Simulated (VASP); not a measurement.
# HCl (P1) in VASP: a series of runs

Runs on HCl. Level: PBEsol. Tasks: single point.

Everything below comes from runs of VASP 6.6.1. Logs are shortened: lines on timing, memory, paths and dates and some standing lists are left out, and cuts for length are marked.

## 1. The structure

The typed cell holds 32 atoms: a = 7.788 Å, b = 7.788 Å, c = 10.853 Å, α = 90.00°, β = 90.00°, γ = 81.88°.

## 2. Single point, PBEsol

The input, INCAR:

```
SYSTEM = HCl
PREC     = Accurate       ! precision mode
ENCUT    = 520            ! plane-wave cutoff, eV
EDIFF    = 1E-6           ! SCF threshold, eV
ISMEAR   = -1             ! smearing method
SIGMA    = 0.05           ! smearing width, eV
LREAL    = Auto         
LASPH    = .True.         ! aspherical terms in the spheres
NELM     = 80             ! most SCF steps
ALGO     = Normal         ! electronic algorithm
ISIF     = 2              ! what is computed and relaxed
LWAVE    = .False.        ! write WAVECAR
LCHARG   = .False.        ! write CHGCAR
GGA      = PS             ! functional
NBANDS   = 86             ! bands
```

The input, KPOINTS:

```
Automatic mesh
0
Gamma
  1 1 1
  0 0 0
```

The input, POSCAR:

```
HCl
1.0
    5.8832500000     -5.1035300000      0.0000000000
    5.8832500000      5.1035300000      0.0000000000
    0.0000000000      0.0000000000     10.8534600000
H Cl
16 16
Direct
    0.3499333227      0.0412450226      0.0640809475
   -0.0221878959      0.2937894766      0.2882122383
    0.5826355736      0.0219452279      0.5987675820
    0.0339230839      0.4006496438      0.8770935720
    0.4544671289      0.4564069628      0.0083752094
    0.1878700873      0.8972614301      0.3559325782
    0.5483745329      0.7228616036      0.4544817966
    0.0130890687      1.0012482448      0.8073462288
    1.0738566571      0.1098768235      0.0554201149
    0.5645769579      0.4419755428      0.3469584814
    0.9886384758      0.0450758828      0.5867529802
    0.4100797219      0.3908381381      0.7380872091
    1.0436281648      0.6894615390      0.1085920987
    0.6312757166      1.0156371292      0.3494000991
    0.7997915303      0.6146647651      0.5698367157
    0.5048614899      1.0039474167      0.8246126120
    0.3779701282      0.1235383917     -0.0282582697
    0.1580904050      0.2630373730      0.2804267026
    0.4882582248      0.0833816002      0.5021255894
    0.0903928577      0.3435509659      0.7700585804
    0.2983931285      0.5184173079     -0.0246373046
    0.0485285061      0.8722720718      0.3081597942
    0.4072884367      0.6289585356      0.4239477549
    0.0792880639      0.8750314024      0.7270031861
    0.9474968218      0.2173355413      0.0074999125
    0.6801300327      0.3809841474      0.2551352288
    0.9045261721      0.1929794583      0.5385010863
    0.5665576538      0.3233926288      0.7229860339
    0.9075293059      0.6722607761      0.0428526940
    0.6671893978      0.9131955935      0.2505560439
    0.8058844115      0.7041313111      0.4788519053
    0.5678121991      0.8833584974      0.7540728947
```

Potentials or basis: VASP PAW PBE potentials, release 64 (H, Cl).

On the command line:

```
$ cat potpaw_PBE.64/H/POTCAR potpaw_PBE.64/Cl/POTCAR > POTCAR
$ mpirun -np 1 vasp_gam > vasp.out
```

OUTCAR:

```text
SYSTEM = HCl
   PREC = Accurate
   ENCUT = 520
   EDIFF = 1E-6
   ISMEAR = -1
   LREAL = Auto
   LASPH = .True.
   NELM = 80
   ISIF = 2
   GGA = PS

 ion  position               nearest neighbor table
   1  0.350  0.041  0.064-  17 1.23
   2  0.978  0.294  0.288-  18 1.39
   3  0.583  0.022  0.599-  19 1.33
   4  0.034  0.401  0.877-  20 1.30
   5  0.454  0.456  0.008-  21 1.29
   6  0.188  0.897  0.356-  22 1.24
[... 24 lines left out ...]
  31  0.806  0.704  0.479-  15 1.21
  32  0.568  0.883  0.754-  16 1.26

  LATTYP: Found a base centered orthorhombic cell.
 ALAT       =    10.2070600000
 B/A-ratio  =     1.1527805264
 C/A-ratio  =     1.0633287156

  Lattice vectors:

 A1 = (  -5.8832500000,  -5.1035300000,   0.0000000000)
 A2 = (   5.8832500000,  -5.1035300000,   0.0000000000)
 A3 = (   0.0000000000,   0.0000000000,  10.8534600000)

Analysis of symmetry for initial positions (statically):
=====================================================================
 Subroutine PRICEL returns:
 Original cell was already a primitive cell.

 Routine SETGRP: Setting up the symmetry group for a
 base centered orthorhombic supercell.

 Subroutine GETGRP returns: Found  1 space group operations
 (whereof  1 operations were pure point group operations)
 out of a pool of  8 trial point group operations.

The static configuration has the point symmetry C_1 .

Analysis of symmetry for dynamics (positions and initial velocities):
=====================================================================
 Subroutine PRICEL returns:
 Original cell was already a primitive cell.

 Routine SETGRP: Setting up the symmetry group for a
 base centered orthorhombic supercell.

 Subroutine GETGRP returns: Found  1 space group operations
 (whereof  1 operations were pure point group operations)
 out of a pool of  8 trial point group operations.

The dynamic configuration has the point symmetry C_1 .

 Subroutine INISYM returns: Found  1 space group operations
 (whereof  1 operations are pure point group operations),
 and found     1 'primitive' translations

----------------------------------------------------------------------------------------

                                     Primitive cell

  volume of cell :     651.7577

  direct lattice vectors                    reciprocal lattice vectors
     5.883250000 -5.103530000  0.000000000     0.084987039 -0.097971404  0.000000000
     5.883250000  5.103530000  0.000000000     0.084987039  0.097971404  0.000000000
     0.000000000  0.000000000 10.853460000     0.000000000  0.000000000  0.092136517

  length of vectors
     7.788366262  7.788366262 10.853460000     0.129696542  0.129696542  0.092136517

  position of ions in fractional coordinates (direct lattice)
     0.349933323  0.041245023  0.064080948
     0.977812104  0.293789477  0.288212238
     0.582635574  0.021945228  0.598767582
     0.033923084  0.400649644  0.877093572
     0.454467129  0.456406963  0.008375209
     0.187870087  0.897261430  0.355932578
[... 24 lines left out ...]
     0.805884412  0.704131311  0.478851905
     0.567812199  0.883358497  0.754072895

  ion indices of the primitive-cell ions
   primitive index   ion index
                 1           1
                 2           2
                 3           3
                 4           4
                 5           5
                 6           6
[... 24 lines left out ...]
                31          31
                32          32

----------------------------------------------------------------------------------------

 KPOINTS: Automatic mesh

Automatic generation of k-mesh.
 Grid dimensions read from file:
 generate k-points for:    1    1    1

 Generating k-lattice:

  Cartesian coordinates                     Fractional coordinates (reciprocal lattice)
     0.084987039 -0.097971404  0.000000000     1.000000000  0.000000000  0.000000000
     0.084987039  0.097971404  0.000000000     0.000000000  1.000000000  0.000000000
     0.000000000  0.000000000  0.092136517     0.000000000  0.000000000  1.000000000

  Length of vectors
     0.129696542  0.129696542  0.092136517

  Shift w.r.t. Gamma in fractional coordinates (k-lattice)
     0.000000000  0.000000000  0.000000000

 Subroutine IBZKPT returns following result:
 ===========================================

 Found      1 irreducible k-points:

 Following reciprocal coordinates:
            Coordinates               Weight
  0.000000  0.000000  0.000000      1.000000
   k-points           NKPTS =      1   k-points in BZ     NKDIM =      1   number of bands    NBANDS=     86
   number of dos      NEDOS =    301   number of ions     NIONS =     32
   total plane-waves  NPLWV = 302400
   dimension x,y,z NGX =    60 NGY =   60 NGZ =   84
   dimension x,y,z NGXF=   120 NGYF=  120 NGZF=  168
   ions per type =              16  16
   NGX,Y,Z   is equivalent  to a cutoff of  12.81, 12.81, 12.87 a.u.
   NGXF,Y,Z  is equivalent  to a cutoff of  25.61, 25.61, 25.73 a.u.
 SYSTEM =  HCl
   PREC   = accura    normal or accurate (medium, high low for compatibility)
   ISTART =      0    job   : 0-new  1-cont  2-samecut
   ICHARG =      2    charge: 1-file 2-atom 10-const
   ISPIN  =      1    spin polarized calculation?
   LNONCOLLINEAR =      F non collinear calculations
   LSORBIT =      F    spin-orbit coupling
   LASPH  =      T    aspherical Exc in radial PAW
   ENCUT  =  520.0 eV  38.22 Ry    6.18 a.u.  14.48 14.48 20.18*2*pi/ulx,y,z
   NELM   =     80;   NELMIN=  2; NELMDL= -5     # of ELM steps
   EDIFF  = 0.1E-05   stopping-criterion for ELM
   LREAL  =      T    real-space projection
   EDIFFG = 0.1E-04   stopping-criterion for IOM
   NSW    =      0    number of steps for IOM
   IBRION =     -1    ionic relax: 0-MD 1-quasi-New 2-CG
   NFREE  =      0    steps in history (QN), initial steepest desc. (CG)
   ISIF   =      2    stress and relaxation
   ISYM   =      2    0-nonsym 1-usesym 2-fastsym
   POTIM  = 0.5000    time-step for ionic-motion
   TEBEG  =    0.0;   TEEND  =   0.0 temperature during run
   PSTRESS=    0.0 pullay stress
   NELECT =     128.0000    total number of electrons
   NUPDOWN=      -1.0000    fix difference up-down
   EMIN   =  10.00;   EMAX   =-10.00  energy-range for DOS
   EFERMI =   0.00;   METHOD = LEGACY
   ISMEAR =    -1;   SIGMA  =   0.05  broadening in eV -4-tet -1-fermi 0-gaus
   EFERMI_NEDOS =   21; number of points for ismear=-14 and -15
   IALGO  =     38    algorithm
   IMIX   =      4    mixing-type and parameters
     AMIX     =   0.40;   BMIX     =  1.00
     AMIX_MAG =   1.60;   BMIX_MAG =  1.00
  volume/ion in A,a.u.               =      20.37       137.45
  Fermi-wavevector in a.u.,A,eV,Ry     =   0.951589  1.798243 12.320370  0.905522
  Thomas-Fermi vector in A             =   2.080073
   LORBIT       =      0    0 simple, 1 ext, 2 COOP (PROOUT), +10 PAW based schemes
   GGA     = PS    functional components
   LHFCALC =     F    Hartree Fock is set to
   AEXX    =    0.0000 exact exchange contribution
   IVDW    =     0    specifies the selected vdW correction
   LEPSILON=     F    determine dielectric tensor
   LRPA    =     F    only Hartree local field effects (RPA)
 non-spin polarized calculation
  energy-cutoff  :      520.00
  volume of cell :      651.76
 maximum number of plane-waves:      8776
 NGX is ok and might be reduce to    60
   NGX = 29   NGY = 29   NGZ = 41

 number of electron     128.0000002 magnetization

 Free energy of the ion-electron system (eV)
  ---------------------------------------------------
  ext. energy  EPLUGINS =         0.00000000
  ---------------------------------------------------
  free energy    TOTEN  =       -96.98818360 eV

  energy without entropy =      -96.98818360  energy(sigma->0) =      -96.98818360

 E-fermi :  -0.7667     XC(G=0):  -7.0219

 val. band max:       -2.0318053695   @ k =   0.0000   0.0000   0.0000
 cond. band min:       2.6559697877   @ k =   0.0000   0.0000   0.0000
 fundamental gap:      4.6877751572
 Fermi energy:        -0.7666769543

 k-point     1 :       0.0000    0.0000    0.0000
  band No.  band energies     occupation
      1     -17.4079      2.00000
      2     -17.2876      2.00000
      3     -16.7969      2.00000
      4     -16.6831      2.00000
      5     -16.4399      2.00000
      6     -16.4190      2.00000
[... 68 lines left out ...]
     75       4.8267      0.00000
     76       4.8957      0.00000
 [bands above 76 left out]

------------------------ aborting loop because EDIFF is reached ----------------------------------------

  FORCE on cell =-STRESS in cart. coord.  units (eV):
  Direction    XX          YY          ZZ          XY          YZ          ZX
  --------------------------------------------------------------------------------------
  -------------------------------------------------------------------------------------
  Total        8.9212323      7.3142000     10.7610652      2.0577462     -1.6536616     -2.4948086
  in kB       21.9305362     17.9800641     26.4532882      5.0584353     -4.0650983     -6.1328400
  external PRESSURE =      22.1212961 kB  Pullay stress =       0.0000000 kB

 VOLUME and BASIS-vectors are now :
 -----------------------------------------------------------------------------
  energy-cutoff  :      520.00
  volume of cell :      651.76
      direct lattice vectors                 reciprocal lattice vectors
     5.883250000 -5.103530000  0.000000000     0.084987039 -0.097971404  0.000000000
     5.883250000  5.103530000  0.000000000     0.084987039  0.097971404  0.000000000
     0.000000000  0.000000000 10.853460000     0.000000000  0.000000000  0.092136517

 POSITION                                       TOTAL-FORCE (eV/Angst)
 -----------------------------------------------------------------------------------
      2.30140     -1.57540      0.69550        -1.130351     -0.903477      1.961985
      7.48115     -3.49093      3.12810         1.089237     -1.376087     -0.073510
      3.55690     -2.86150      6.49870        -0.168040      0.225101     -0.210243
      2.55670      1.87160      9.51950         0.153316     -0.116232     -0.023739
      5.35890      0.00990      0.09090         0.002287      0.050221      0.075757
      6.38410      3.62040      3.86310         1.276042     -0.901708      0.651563
[... 24 lines left out ...]
      8.88380     -0.51930      5.19720         1.155591      0.990828     -1.954660
      8.53760      1.61040      8.18430        -0.531385     -1.804395     -0.812966
 -----------------------------------------------------------------------------------
    total drift:                                0.001628      0.000173      0.002773

  FREE ENERGIE OF THE ION-ELECTRON SYSTEM (eV)
  ---------------------------------------------------
  free  energy   TOTEN  =       -96.9881835993 eV

  energy  without entropy=      -96.9881835992  energy(sigma->0) =      -96.98818360
```

It took 1.9 min on 1 thread of Intel Xeon Platinum 8259CL at 2.50GHz (Skylake/Cascade Lake), shared host; peak memory 0.61 GiB.

Results:

```yaml
Free_energy: -96.9882 eV
Pressure: 2.2 GPa
Largest_force: 3.044 eV/Å
Band_gap_on_the_k_mesh: 4.69 eV, direct
```

Forces on the atoms (eV/Å):
```
H   -1.130 -0.903  1.962
H    1.089 -1.376 -0.074
H   -0.168  0.225 -0.210
H    0.153 -0.116 -0.024
H    0.002  0.050  0.076
H    1.276 -0.902  0.652
H   -1.794 -0.011 -0.531
H   -0.314 -0.991 -0.897
H   -0.001  0.549 -0.071
H    0.474 -0.498 -0.784
H    0.262  0.704 -0.155
H   -0.421  0.845  0.178
H   -0.144  0.068  0.018
H   -0.245 -0.261 -0.443
H   -1.404 -1.114  2.461
H    0.314  1.024  0.964
Cl   1.121  0.459 -1.548
Cl  -0.855  1.427  0.068
Cl  -0.116  0.206 -0.266
Cl   0.278  0.197 -0.725
Cl   0.760  0.188  0.234
Cl  -1.048  0.614 -0.839
Cl   1.531 -0.030  0.652
Cl   0.305  0.928  0.951
Cl  -0.806 -0.281  0.595
Cl  -0.237  0.304  0.498
Cl  -0.277 -0.590  0.066
Cl   0.709 -0.544  0.092
Cl   0.041  0.109 -0.068
Cl   0.021  0.537 -0.064
Cl   1.156  0.991 -1.955
Cl  -0.531 -1.804 -0.813
```

Levels at points of the mesh, in eV from the valence-band top:
| k point | band 60 | band 61 | band 62 | band 63 | band 64 | band 65 | band 66 | band 67 | band 68 | band 69 |
| --- | --- | --- | --- | --- | --- | --- | --- | --- | --- | --- |
| (0.00, 0.00, 0.00) | -0.35 | -0.23 | -0.20 | -0.14 | 0.00 | 4.69 | 5.36 | 5.68 | 5.74 | 5.93 |

Caveat: the k mesh is coarse (spacing up to 0.81 Å⁻¹), so the values aren't converged; the PAW data sets were made with another functional, which shifts forces and pressure a little; an odd mesh through Γ misses points on the zone boundary, where band edges often lie.

## 3. Single point, PBEsol

The input, INCAR:

```
ALGO = Normal ; EDIFF = 1E-6
ENCUT = 520 ; GGA = PS
ISIF = 2 ; ISMEAR = -1
LASPH = True ; LCHARG = False
LREAL = Auto ; LWAVE = False
NBANDS = 86 ; NELM = 80
PREC = Accurate ; SIGMA = 0.05
```

The input, KPOINTS:

```
k-points
0
Gamma
  1 1 1
```

The input, POSCAR:

```
HCl
1.0
    5.8832500000     -5.1035300000      0.0000000000
    5.8832500000      5.1035300000      0.0000000000
    0.0000000000      0.0000000000     10.8534600000
H Cl
16 16
Direct
    0.3896050070      0.1058014436      0.1250661080
    0.0735839703      0.3145348416      0.3580793590
    0.5603609633      0.1803690754      0.5048896849
    0.2081207664      0.3904259552      0.7008916972
    0.5005707494      0.4688084202      0.0925234902
    0.2280276105      0.7673405958      0.2636302156
    0.5164022993      0.6835807033      0.4751480173
   -0.0243078154      0.8564159189      0.6543811835
    0.9509772084      0.2784623021      0.0614366294
    0.5499924436      0.4526676507      0.3338935234
    1.0205952929      0.1443390546      0.6148546178
    0.4631967746      0.3155734629      0.7897205131
    0.7222210472      0.6187044616      0.0492746092
    0.5777767957      1.0054807575      0.2913725208
    0.8757736943      0.5148862301      0.5132833216
    0.5418305039      0.9369099881      0.8521245759
    0.3342423622      0.1180586619      0.0056663958
    0.1931466942      0.3301695000      0.2821312282
    0.5056568008      0.0366285007      0.4860385536
    0.1078771994      0.3367579937      0.7878685691
    0.3795149850      0.5367982772      0.0213388173
    0.0618548540      0.8637899852      0.2778653075
    0.3682914365      0.6796837473      0.4373536181
    0.0621022095      0.9069880042      0.7441682192
    0.8521009438      0.1646160069      0.0317594574
    0.6146213802      0.3593470896      0.2491832098
    0.9487282172      0.1953673082      0.5050831716
    0.5874443835      0.3574075266      0.7097920847
    0.8679385334      0.6597884882      0.0053162770
    0.6752559949      0.8972591966      0.2185846725
    0.8192239977      0.6804573009      0.5051845218
    0.6175731232      0.8759041215      0.7519906094
```

Potentials or basis: VASP PAW PBE potentials, release 64 (H, Cl).

On the command line:

```
$ cat potpaw_PBE.64/H/POTCAR potpaw_PBE.64/Cl/POTCAR > POTCAR
$ mpirun -np 1 vasp_gam > vasp.out
```

It took 1.7 min on 1 thread of Intel Xeon Platinum 8259CL at 2.50GHz (Skylake/Cascade Lake), shared host; peak memory 0.61 GiB.

The run converged. Its results:

* Free energy: -97.4051 eV
* Pressure: 1.4 GPa
* Largest force: 2.608 eV/Å
* Band gap on the k mesh: 4.57 eV, direct

Forces in eV/Å, atoms in the order of the input:
```
H   -0.335  0.269 -1.625
H   -0.691  0.229  0.764
H    0.730  0.206  0.325
H   -0.618  0.231  0.694
H    0.052 -0.567  0.520
H   -0.674  2.402  0.199
H    1.881 -1.563  0.906
H   -0.507 -0.034 -0.344
H   -0.044 -0.026 -0.039
H    0.227  1.774  1.547
H   -0.062  0.298 -0.508
H    1.304 -0.594 -1.012
H    0.512 -0.200 -0.310
H   -0.075 -0.330  0.036
H    0.027  0.031  0.119
H    0.004  0.018  0.128
Cl   0.094 -0.582  1.430
Cl   0.847 -0.318 -0.913
Cl  -0.641  0.100 -0.259
Cl   0.824 -0.189 -0.774
Cl   0.086  0.921 -0.750
Cl   0.726 -2.399 -0.479
Cl  -1.839  1.127 -0.617
Cl   0.472 -0.042  0.197
Cl   0.274  0.092 -0.044
Cl  -0.068 -2.015 -1.294
Cl  -0.082 -0.034  0.722
Cl  -1.287  0.679  0.998
Cl  -0.563  0.126  0.192
Cl  -0.203  0.512 -0.095
Cl  -0.205 -0.138  0.016
Cl  -0.165  0.014  0.271
```

Stress tensor (GPa, compression positive):
```
 1.98  0.07  0.64
 0.07  1.42 -0.23
 0.64 -0.23  0.77
```

Levels at points of the mesh, in eV from the valence-band top:
```csv
k point,band 60,band 61,band 62,band 63,band 64,band 65,band 66,band 67,band 68,band 69
"(0.00, 0.00, 0.00)",-0.31,-0.25,-0.22,-0.11,0.00,4.57,5.47,5.58,5.71,5.81
```

Caveat: the k mesh is coarse (spacing up to 0.81 Å⁻¹), so the values aren't converged; the PAW data sets were made with another functional, which shifts forces and pressure a little; an odd mesh through Γ misses points on the zone boundary, where band edges often lie.

(Continued in part 2 of 2.)
